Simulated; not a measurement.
# LaTiO3 (Pm-3m): single point with PBE0

Aim: the single point of LaTiO3 with PBE0.

All numbers are computed with an electronic-structure code; they aren't measurements. Logs are shortened: lines on timing, memory, paths and dates and some standing lists are left out, and cuts for length are marked.

### Step 1. Starting point

The structure is cubic, space group Pm-3m (No. 221). The conventional cell has a = 3.920 Å, b = 3.920 Å, c = 3.920 Å, α = 90.00°, β = 90.00°, γ = 90.00°. Around La (site symmetry m-3m) lie 12 O at 2.77 Å. Ti (site symmetry m-3m) has 6 O at 1.96 Å as nearest neighbours. O (site symmetry 4/mmm) has 2 Ti at 1.96 Å as nearest neighbours.

Measurements of this composition are mostly on another form, of space group No. 62.

### Step 2. Single point, PBE0

input reads:

```
crystal:
  lattice:
    - [3.92, 0.0, 0.0]
    - [0.0, 3.92, 0.0]
    - [0.0, 0.0, 3.92]
  atoms:
    - { symbol: La, position: [0.0, 0.0, 0.0] }
    - { symbol: Ti, position: [0.5, 0.5, 0.5] }
    - { symbol: O, position: [0.5, 0.0, 0.5] }
    - { symbol: O, position: [0.0, 0.5, 0.5] }
    - { symbol: O, position: [0.5, 0.5, 0.0] }
hamiltonian:
  xc: pbe0
  pseudopotentials: { kind: paw }
kpoints:
  mp_grid: { grid: [6, 6, 6] }
scf:
  occupations: { method: fermi_dirac, width: 0.05 }
output:
  forces: true
  stress: true
  eigenvalues: true
  write_density: true
  write_potential: true
  elf: true
  volumetric_format: npy
```

Potentials or basis: built-in PAW.

Log:

```text
Warning: output.stress: scf.convergence.dr2_threshold = 1e-7 eV (the SCF's general default) is looser than the 5e-10 eV advised for a printed stress (1e-10 eV for each atom of the cell: 5). What an SCF threshold leaves in a stress goes as its square root, and in the free energy as the threshold itself, and one threshold admits the most on a small cell: of the crystals measured, under no hybrid functional and no lock of the moments, on runs that ended without the residual-converged pass, on stresses that held no estimate of that error, the worst erred by over 100 MPa in a component at 1e-7 eV an atom and by under 5 at 1e-10. Set scf.convergence.dr2_threshold to 5e-10 eV or tighter. The threshold is an SCF's pass mark: one that does not reach it within its budget of iterations ends unconverged, or closes short of it on a stop that the run arms, and scf.convergence.dr2_threshold's page says what that costs each kind of run
Warning: output.stress: scf.exx.energy_threshold = 1e-6 eV is looser than the 5e-8 eV advised for a stress under a hybrid functional (1e-8 eV for each atom of the cell: 5). Every SCF of the exchange loop can meet its threshold on dr2 while the loop round them stops early: no threshold on dr2 bounds what that leaves in the stress. Set scf.exx.energy_threshold to 5e-8 eV or tighter. The threshold is the loop's pass mark: a loop that does not reach it within its budget of cycles ends unconverged, and scf.exx.energy_threshold's page has the law
GPUs: using 1 of 1 available (devices: 1).
Engine: dft, x86_64-unknown-linux-gnu
Pseudopotentials: kind: paw
Pseudopotential: La, paw, valence charge 11, recommended cutoff 420 eV (normal), La.paw
Pseudopotential: Ti, paw, valence charge 12, recommended cutoff 420 eV (normal), Ti.paw
Pseudopotential: O, paw, valence charge 6, recommended cutoff 420 eV (normal), O.paw
Functional definition: PBE0
  parameter a = 0.25
  parameter kappa = 0.804
  parameter beta = 0.06672455060314922
  exchange = (1 - a)*pbe_x(kappa = kappa, mu = beta*pi^2/3) + a*exact_x
  correlation = pbe_c(beta = beta)
device memory: the entry about to start is reckoned to put 0.7 GiB on a device that reports 62.9 GiB free (of which the cap on the GPU budget leaves the run 18.0 GiB)
GPU FFT provider: cuFFT
GPU libraries: cuBLAS 13.8.2, cuFFT 12.4.0, cuSOLVER 12.3.4
Crystal: 5 atoms, lattice volume = 60.236 Å³
Basis set: ecut = 420 eV, 1189 PW (Γ), exchange–correlation on 54×54×54 points (8 copies of the dense FFT grid, shifted against one another)
Bands: 26, of which v1, the nominal top of the filled ones, is band 21 counted from 1 (20 counted from 0)
Symmetry: 48 space group operations
Space group: Pm-3m (ITA 221), of the structure as read, at distance tolerance 3.9e-5 Å
k-points: 20 of 216
Non-local potential: La, projectors of the file, l = 0: 3, l = 1: 2, l = 2: 2, l = 3: 3
Non-local potential: Ti, projectors of the file, l = 0: 3, l = 1: 2, l = 2: 3, l = 3: 1
Non-local potential: O, projectors of the file, l = 0: 2, l = 1: 2, l = 2: 1
PAW form: soft (Blöchl's): semilocal exchange-correlation on the pseudo side does not see the compensation charge
PAW frozen core: La, regenerated for the run's functional, and the local potential with it (the file was generated under x = pbe(κ = 0.804, μ = 0.2195149727645171), c = pbe(β = 0.06672455060314922))
PAW frozen core: Ti, regenerated for the run's functional, and the local potential with it (the file was generated under x = pbe(κ = 0.804, μ = 0.2195149727645171), c = pbe(β = 0.06672455060314922))
PAW frozen core: O, regenerated for the run's functional, and the local potential with it (the file was generated under x = pbe(κ = 0.804, μ = 0.2195149727645171), c = pbe(β = 0.06672455060314922))
PAW one-centre angular grid: La, 590 points (default); XC on 64 Gauss nodes
PAW one-centre angular grid: Ti, 590 points (default); XC on 64 Gauss nodes
PAW one-centre angular grid: O, 110 points (default); XC on 64 Gauss nodes
Initial density: superposition of atomic densities (neutral atoms: chi_scale 0, normalization atom), corrected by the library's trained network
Initial wavefunctions: pseudopotential atomic-orbital guess
GPU buffer pool allocated for 19683 grid points (all kernels)
GPU transforms: local potential and band sums: pruned to the plane-wave sphere, on 27×27×27
Functional: x = pbe(κ = 0.804, μ = 0.2195149727645171), c = pbe(β = 0.06672455060314922), warm-up for x = 0.75 pbe(κ = 0.804, μ = 0.2195149727645171) + 0.25 exact, c = pbe(β = 0.06672455060314922)
SCF iter   1: F=—  HF=-10460.490329 eV  |F-HF|=—  |Δ(HF+E_count)|=         —  Δρ=5.31e-3  dr2=2.32e-2  ethr=1.77e-3  ⟨swp⟩=4.9  Hψ=2335  notcnv=0
preconditioner: auto → Kerker (q_TF=auto, 2.559 Å⁻¹)  [metal: Δε(μ)=0.098 eV  Ē_g=11.589 eV  σ=0.050 eV  W_gap=0.43  n_scr=18 (ndim 8)  ℏωp=26.6 eV  f_vac=0.000  D(μ)=2.29/eV (n_scr^D=18)]
iter 2 solved again at ethr=2.75e-6 eV; its pass at ethr=5.67e-5 eV (dr2=1.13e-3 eV) is discarded
SCF iter   2: F=—  HF=-10460.488347 eV  |F-HF|=—  |Δ(HF+E_count)|=   1.98e-3  Δρ=1.67e-3  dr2=1.16e-3  ethr=2.75e-6  ⟨swp⟩=3.5  Hψ=2732  notcnv=0
[... 82 lines left out ...]
Frozen-core exchange: fock
SCF iter   1: F=—  HF=-10463.162501 eV  |F-HF|=—  |Δ(HF+E_count)|=         —  Δρ=5.80e-5  dr2=9.03e-6  ethr=3.35e-6  ⟨swp⟩=7.3  Hψ=1429  notcnv=0
preconditioner: auto → none  [insulator: Δε(μ)=0.414 eV  Ē_g=15.112 eV  σ=0.050 eV  W_gap=0.96  n_scr=18 (ndim 8)  ℏωp=26.6 eV  f_vac=0.000  D(μ)=0.12/eV (n_scr^D=0)]
SCF iter   2: F=—  HF=-10463.162500 eV  |F-HF|=—  |Δ(HF+E_count)|=   3.04e-7  Δρ=9.95e-6  dr2=7.43e-6  ethr=4.07e-9  ⟨swp⟩=4.6  Hψ=1431  notcnv=0
SCF iter   3: F=—  HF=-10463.162662 eV  |F-HF|=—  |Δ(HF+E_count)|=   1.61e-4  Δρ=3.48e-5  dr2=1.08e-6  ethr=5.07e-11  ⟨swp⟩=9.2  Hψ=2760  notcnv=0  defer=39
SCF iter   4: F=—  HF=-10463.162661 eV  |F-HF|=—  |Δ(HF+E_count)|=   3.13e-7  Δρ=8.73e-6  dr2=1.36e-7  ethr=5.07e-11  ⟨swp⟩=7.0  Hψ=2279  notcnv=0  defer=5
SCF iter   5: F=—  HF=-10463.162661 eV  |F-HF|=—  |Δ(HF+E_count)|=   1.77e-8  Δρ=2.04e-6  dr2=8.89e-8  ethr=5.07e-11  ⟨swp⟩=4.5  Hψ=1194  notcnv=0  defer=2
SCF iter   6: F=—  HF=-10463.162662 eV  |F-HF|=—  |Δ(HF+E_count)|=   1.03e-6  Δρ=5.52e-6  dr2=2.45e-8  ethr=2.74e-12  ⟨swp⟩=8.7  Hψ=2647  notcnv=0  defer=51  reapply=2
SCF iter   7: F=-10463.162662 eV  HF=-10463.162662 eV  |F-HF|=1.69e-10  |Δ(HF+E_count)|=   7.39e-9  Δρ=6.96e-7  dr2=5.15e-9  ethr=2.74e-12  ⟨swp⟩=6.2  Hψ=1886  notcnv=0  defer=2
SCF 6 converged in 7 iterations: F = -10463.162662 eV  dr2 = 5.15e-9
  Residual-converged pass: ⟨swp⟩=2.0  Hψ=789  notcnv=0  max |occ|·‖R‖ = 2.4e-6 eV (tolerance 2.4e-6 eV)  dr2=5.15e-9  dr2_onsite=4.21e-11  max |Δocc| = 1.5e-13
hybrid outer 5: dexx = +2.615e-5 eV, tail = 1.36e-5 eV, Δε = 6.21e-2 eV (about 2.65e-2 eV left of the loop's levels)
GPU FFT provider: cuFFT
GPU libraries: cuBLAS 13.8.2, cuFFT 12.4.0, cuSOLVER 12.3.4
GPU buffer pool allocated for 19683 grid points (all kernels)
GPU transforms: local potential and band sums: pruned to the plane-wave sphere, on 27×27×27
Exchange kernel: α = 0.2500, full range, Wigner–Seitz truncation, v(0) = 18959.0909 eV·Å³, q-mesh 6×6×6, nearest image of the exchange supercell L = 23.52 Å, pair-density grid 20×20×20, without the augmentation charges, whose exchange is taken in its separable form by FFT convolution over the k-point mesh (sized by the pseudopotential files, 27×27×27 at the most), smooth part of the exact exchange by density-matrix convolution in up to 6.41 GiB of GPU memory as planned if the GPU has room (build and FFT work areas not counted)
Frozen-core exchange: fock
SCF iter   1: F=—  HF=-10463.162663 eV  |F-HF|=—  |Δ(HF+E_count)|=         —  Δρ=2.17e-6  dr2=2.45e-9  ethr=3.25e-10  ⟨swp⟩=11.6  Hψ=1800  notcnv=0
preconditioner: auto → none  [insulator: Δε(μ)=0.423 eV  Ē_g=15.105 eV  σ=0.050 eV  W_gap=0.97  n_scr=18 (ndim 8)  ℏωp=26.6 eV  f_vac=0.000  D(μ)=0.11/eV (n_scr^D=0)]
SCF iter   2: F=-10463.162663 eV  HF=-10463.162663 eV  |F-HF|=4.00e-11  |Δ(HF+E_count)|=  5.55e-10  Δρ=5.80e-7  dr2=7.17e-10  ethr=4.42e-12  ⟨swp⟩=4.3  Hψ=1246  notcnv=0
SCF 7 converged in 2 iterations: F = -10463.162663 eV  dr2 = 7.17e-10
  Residual-converged pass: ⟨swp⟩=2.9  Hψ=978  notcnv=0  max |occ|·‖R‖ = 2.4e-6 eV (tolerance 2.4e-6 eV)  dr2=7.12e-10  dr2_onsite=2.30e-11  max |Δocc| = 3.2e-13
hybrid outer 6: dexx = +6.115e-9 eV, tail = 1.49e-9 eV, Δε = 2.80e-4 eV (about 9.23e-5 eV left of the loop's levels), ΔF = 5.79e-27 eV/Å (tail 1.91e-27)
hybrid SCF converged: 6 outer / 32 inner (+9 warm-up), last move |dexx| = 6.11e-9 eV, tail = 1.49e-9 eV
Stability not checked: this state was not tested for a lower state beside it, because the functional holds exact exchange (a hybrid, or Hartree-Fock), whose exchange loop this test does not read (fock_operator; see scf.lower_state_search)
Free energy (F): -10463.162663 eV
Frozen-core exchange: fock
Harris-Foulkes:  -10463.162663 eV  (|F-HF|=4.00e-11)
Internal energy: -10463.161101 eV  (E = F + TS)
E sigma→0 (E₀):  -10463.161882 eV
Entropy (-TS):   -0.001562 eV (-0.312 meV/atom)
Fermi energy:    15.905016 eV
--- Per-component energies (eV) ---
  E_band       = -188.839733
  E_kinetic    = 998.054574
  E_local      = -2033.635835  (includes V_loc(G=0)·N_el)
  E_nonlocal   = 237.964651
  E_hartree    = 800.112023
  E_xc         = -357.688826
  E_vxc        = -431.277264  (∫ρ·V_xc dr)
  E_exx        = -137.149504  (= α·E_x^exact, valence–valence)
  E_paw        = -6906.865432  (= ΣΔE_a)
  E_vpaw       = -285.878377  (= ΣTr[D̂ρ^β])
  E_aug_tail   = 0.007343  (compensation charges beyond the density's cutoff)
  E_ewald      = -3063.541085
  E_core_change = -0.419006  (= ΣΔE_core)
  E_smearing   = -0.001562  (= −TS)
  E_closure    = -0.000003  (closes the sum)
  Σ components = -10463.162663   (vs F -10463.162663, Δ=0.00e0)
--- Forces (eV/Å), atoms counted from 1 ---
  atom   1  La     0.00000000    -0.00000000    -0.00000000
  atom   2  Ti    -0.00000000    -0.00000000     0.00000000
  atom   3  O      0.00000000    -0.00000000     0.00000000
  atom   4  O      0.00000000     0.00000000     0.00000000
  atom   5  O     -0.00000000    -0.00000000     0.00000000
  max |Σ_I F_I| component: 1.09e-26 eV/Å
--- Stress (GPa, compression-positive) ---
       -0.643975       0.000000       0.000000
        0.000000      -0.643975       0.000000
        0.000000       0.000000      -0.643975
  P = ⅓ Tr σ = -0.6440 GPa (-6.440 kbar)
--- Band table (eV; the first three rows and the last of 20) ---
  k-point 0: bands = ["-48.0031", "-22.7409", "-22.7409", "-22.7409", "-22.0280", "-8.4028", "-7.4506", "-7.4506", "-4.4392", "-4.4392", "-4.4392", "7.6580", "7.6580", "7.6580", "8.9602", "8.9602", "8.9602", "10.2989", "10.2989", "10.2989", "14.4951", "14.4951", "14.4951", "15.5221", "15.5221", "18.6259"]
  k-point 1: bands = ["-48.0028", "-22.7764", "-22.7398", "-22.7398", "-21.9990", "-8.4711", "-7.4385", "-7.4361", "-4.4139", "-4.4139", "-4.2116", "7.3332", "7.5735", "7.5735", "8.6318", "8.6736", "8.6736", "9.5444", "10.1379", "10.1379", "14.6183", "15.2974", "15.2974", "16.3071", "16.4098", "18.6421"]
  k-point 2: bands = ["-48.0022", "-22.8429", "-22.7391", "-22.7391", "-21.9446", "-8.7159", "-7.4138", "-7.2154", "-4.3618", "-4.3618", "-3.8170", "6.6730", "7.3289", "7.3289", "8.0957", "8.2914", "8.2914", "8.3636", "9.8806", "9.8806", "14.9319", "17.0892", "17.0892", "17.4867", "17.6620", "18.7097"]
  k-point 19: bands = ["-47.9996", "-22.8273", "-22.8273", "-22.8273", "-21.8640", "-7.0826", "-7.0826", "-7.0826", "-4.9757", "-4.9757", "-4.9757", "5.5756", "6.6486", "6.6486", "7.1269", "7.1269", "7.1269", "10.3334", "10.3334", "10.3334", "17.9523", "17.9523", "17.9523", "18.3437", "18.3437", "18.3437"]
```

Wall time 68 s (1 × NVIDIA H100 80GB HBM3 with 2 threads of AMD EPYC 7R13 (Zen 3), shared host); peak memory 3.5 GiB.

What came out:

- Free energy: -10463.1627 eV
- Pressure: -0.6 GPa
- Band gap on the k mesh: none (metal or under the smearing width)

Caveat: the magnetic or orbital state may not be the lowest; the pressure holds a Pulay correction of +0.4 GPa for the finite cutoff; an odd number of electrons without spin polarisation forces a metal; a magnetic or distorted state may lie lower; the PAW data sets come from PBE, with cores solved anew for the run's functional, which leaves a small shift of forces and pressure; the thresholds are loose for stress. Spin-orbit coupling is left out, which matters for the levels of La.
